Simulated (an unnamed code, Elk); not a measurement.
Band gaps in eV at fixed geometries, by all-electron LAPW in the unnamed code (scalar-relativistic unless marked SOC) and, for TB-mBJ, by APW+lo in Elk 11.2.3 with local patches. Gaps are the smallest found on the k mesh and a high-symmetry path, without spin polarisation; semilocal functionals give too small gaps, and those under 0.4 eV may close off the mesh.

Columns without SOC leave out spin–orbit coupling, which matters for heavy atoms.

Geometries are held fixed; prototypes and MP cells needn't be known phases:

CsBr: Pm-3m, a = 4.29 Å, b = 4.29 Å, c = 4.29 Å, α = 90.00°, β = 90.00°, γ = 90.00°; Cs 1a (0.000 0.000 0.000), Br 1b (0.500 0.500 0.500); COD 9008788, reported, may be off; 6×6×6 mesh, smearing 0.03 eV
TlCl: Pm-3m, a = 3.83 Å, b = 3.83 Å, c = 3.83 Å, α = 90.00°, β = 90.00°, γ = 90.00°; Tl 1a (0.000 0.000 0.000), Cl 1b (0.500 0.500 0.500); COD 9008794, reported, may be off; 8×8×8 mesh, smearing 0.02 eV
CuI: Cmcm, a = 7.47 Å, b = 7.42 Å, c = 4.31 Å, α = 90.00°, β = 90.00°, γ = 90.00°; Cu 4c (0.500 0.080 0.750), I 4c (0.500 0.730 0.750); MP-relaxed cell mp-1007922; 5×5×6 mesh, smearing 0.02 eV

```
    compound   PBE  TB-mBJ (Elk)
CsBr (Pm-3m)     ?             ?
TlCl (Pm-3m)     ?             –
  CuI (Cmcm)  1.02             ?
```

(1) Give the missing entry: row "TlCl (Pm-3m)", column "PBE".

(2) What belongs in the row "CsBr (Pm-3m)", column "PBE"?

(3) Give the missing entry: row "CsBr (Pm-3m)", column "TB-mBJ (Elk)".

(4) Give the missing entry: row "CuI (Cmcm)", column "TB-mBJ (Elk)".

## Answers

(1) 2.08.

(2) 4.53.

(3) 6.13.

(4) 1.98.

Wall time of the runs with 2 to 4 atoms in the input: unnamed code (3 runs), 8.6 s to 2.3 min each. They ran on one thread of various Arm Neoverse and Intel Xeon processors (where recorded). The times give a sense of scale. Some hosts were shared, and the unnamed code was a development build.
